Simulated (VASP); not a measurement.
# Cd: energy along a vibration (SMASS = -2)

Cd, P4/nmm (no. 129), 2 atoms in the cell. PBEsol, energy along a line of displacements; PAW potentials Cd (PBE set).

Mode: longitudinal mode at X; Step along the mode (Å): 0.01.

## Input

INCAR:
```
SYSTEM = Cd
GGA = PS
PREC = Accurate
ENCUT = 420
EDIFF = 1E-8
ALGO = Normal
LREAL = .False.
LASPH = .True.
ISMEAR = 1
SIGMA = 0.1
ISYM = 0
LWAVE = .False.
LCHARG = .False.
IBRION = 0
SMASS = -2
POTIM = 1
NSW = 9
NELMIN = 4
KPAR = 2
```

KPOINTS:
```
Automatic mesh
0
Gamma
  6 6 5
  0 0 0
```

POSCAR:
```
Cd
1.0
    2.2181497500      2.2181497500      0.0000000000
   -2.2181497500      2.2181497500      0.0000000000
    0.0000000000      0.0000000000      4.4362995000
Cd
2
Direct
    0.0000000000      0.0000000000     -0.0045082619
    0.5000000000      0.5000000000      0.5045082619

    0.0000000000   0.0000000000   0.0050000000
    0.0000000000   0.0000000000  -0.0050000000
```

Commands:
```
cat potpaw_PBE.64/Cd/POTCAR > POTCAR
mpirun -np 2 vasp_std > vasp.out
```

## Result

- Harmonic frequency (THz, negative if unstable): 3.58
- Force constant (eV/Å²): 2.95

Energy along the mode:

| Displacement (Å) | Energy (meV) |
|---|---|
| -0.040 | 2.355 |
| -0.030 | 1.326 |
| -0.020 | 0.590 |
| -0.010 | 0.148 |
| 0.000 | 0.000 |
| 0.010 | 0.148 |
| 0.020 | 0.590 |
| 0.030 | 1.326 |
| 0.040 | 2.355 |

OSZICAR:
```
N       E                     dE             d eps       ncg     rms          rms(c)
DAV:   1     0.148408889424E+03    0.14841E+03   -0.12116E+04  3024   0.127E+03
DAV:   2     0.512441139841E+00   -0.14790E+03   -0.14506E+03  3080   0.348E+02
DAV:   3    -0.247058090825E+01   -0.29830E+01   -0.29758E+01  3576   0.593E+01
DAV:   4    -0.247382481509E+01   -0.32439E-02   -0.32439E-02  3296   0.170E+00
DAV:   5    -0.247383384250E+01   -0.90274E-05   -0.90272E-05  3592   0.866E-02    0.427E+00
DAV:   6    -0.232873301910E+01    0.14510E+00   -0.41049E-01  3008   0.837E+00    0.349E+00
DAV:   7    -0.231854750330E+01    0.10186E-01   -0.31355E-02  3192   0.175E+00    0.188E+00
DAV:   8    -0.231697746116E+01    0.15700E-02   -0.28692E-03  3040   0.795E-01    0.924E-02
DAV:   9    -0.231698948897E+01   -0.12028E-04   -0.22024E-05  3624   0.549E-02    0.387E-02
DAV:  10    -0.231700825138E+01   -0.18762E-04   -0.14197E-05  3080   0.459E-02    0.284E-03
DAV:  11    -0.231700821278E+01    0.38604E-07   -0.11487E-07  3576   0.389E-03    0.821E-04
DAV:  12    -0.231700812707E+01    0.85712E-07   -0.46368E-09  2048   0.547E-04    0.482E-04
[... left out ...]
      7 T=  2253. E= -.20275086E+01 F= -.23187731E+01 E0= -.23187170E+01  EK= 0.29126E+00 SP= 0.00E+00 SK= 0.00E+00
      8 T=  2253. E= -.20267730E+01 F= -.23180376E+01 E0= -.23179741E+01  EK= 0.29126E+00 SP= 0.00E+00 SK= 0.00E+00
[... last step whole ...]
       N       E                     dE             d eps       ncg     rms          rms(c)
DAV:   1    -0.231700810081E+01    0.10295E-02   -0.26072E-03  1720   0.332E-01    0.150E-04
DAV:   2    -0.231700811980E+01   -0.18995E-07   -0.23634E-07  3056   0.365E-03    0.993E-05
DAV:   3    -0.231700811970E+01    0.10368E-09   -0.70240E-10  1632   0.191E-04    0.845E-05
DAV:   4    -0.231700811941E+01    0.28194E-09   -0.48596E-11  1584   0.538E-05
      9 T=  2253. E= -.20257436E+01 F= -.23170081E+01 E0= -.23169342E+01  EK= 0.29126E+00 SP= 0.00E+00 SK= 0.00E+00
```

Limits: NELMIN = 4 forces that many electronic steps, so a loose EDIFF looks better here than it is.

VASP 6.6.1 took 45 s on 2 cores (Intel Xeon Platinum 8259CL @ 2.50GHz (Skylake/Cascade Lake)), a shared host.
